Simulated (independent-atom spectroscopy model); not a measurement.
## YCBr: X-ray fluorescence

Material: YCBr, density 4.53 g/cm³ (from a DFT-relaxed cell). Calculated with the Sherman equation for a thick sample under monochromatic light: primary fluorescence only, ideal detector. Only a fixed set of main lines is modelled (Kα, Kβ; from Sc Lℓ, Lη, Lα, Lβ1-4,6,15, Lγ1-3; from Gd Mα and Mβ, which are rough), and Siegbahn partners within 80 eV are merged at their weighted mean. Lines under 1 keV or 0.3 % are left out.

Input settings:

```yaml
task: "xrf"
elements: ["Y", "C", "Br"]
counts: [1, 1, 1]
density: 4.53   # g/cm^3
photon_energy: 17.479   # keV
incidence_angle: 45   # deg
take_off_angle: 45   # deg
```

Conditions: 17.479 keV photons, incidence 45°, take-off 45° from the surface.

```tsv
energy (keV)	assignment	relative intensity	depth (μm)
11.908	Br Kα1,2	77.8	14
13.290	Br Kβ1,3	12.9	15
13.469	Br Kβ2	0.98	15
14.933	Y Kα1,2	100.0	11
16.734	Y Kβ1,3	18.1	12
17.013	Y Kβ2	2.5	13
```

The depth is the 1/e sampling depth of each line in this geometry.

**Question.** How do the shares of the listed intensity compare with the atomic fractions?

**Answer.** Y: 56.8 % of the intensity, 33.3 % of the atoms; Br: 43.2 % of the intensity, 33.3 % of the atoms. Excitation, fluorescence yield and absorption in the matrix differ from line to line. No peak is listed for C (not excited, outside the range or under the cut).
